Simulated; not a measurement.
The system is SnSb.

```xyz
2
Lattice="0.0000 3.0650 3.0650 3.0650 0.0000 3.0650 3.0650 3.0650 0.0000" Properties=species:S:1:pos:R:3 pbc="T T T"
Sb    3.0650    3.0650    3.0650
Sn    0.0000    0.0000    0.0000
```

Measurements of this composition are mostly on another form, of space group No. 166.

Base run:

* Program: an electronic-structure code
* Functional: RPBE
* Potentials or basis: built-in PAW
* Cutoff: 420 eV (not typed: the program's choice for these potentials)
* k mesh: 8 × 8 × 8
* Occupations: tetrahedron
* Spin: spin-orbit coupling, no magnetisation

Its results: band gap on the k mesh none (metal or under the smearing width); pressure 3.0 GPa.

**Question.** The run is repeated on the same cell with these changes: functional from RPBE to LDA; other keys from none to hamiltonian.pseudopotentials = kind paw_fr; magnetization = noncollinear True, spin_orbit True; scf.initial_density.chi_scale = 0. What comes out?

**Answer.** Band gap on the k mesh none (metal or under the smearing width); pressure -2.5 GPa.

Caveats: the PAW data sets come from PBE, with cores solved anew for the run's functional, which leaves a small shift of forces and pressure; with tetrahedron occupations forces and stress needn't match the slope of the energy.

Time and hardware: of two timed runs behind this (inputs of 2 atoms), the shorter took 12 s of wall time and the longer 19 s, on one thread of Intel Xeon Platinum 8581C (Emerald Rapids). Launch command: `dft run input.yaml --threads 1 --pin off --max-ram 2560MiB --backend cpu --events-out ev --progress --plain --runs-dir out`. The hosts were shared, so the times are rough. The program was a development build.
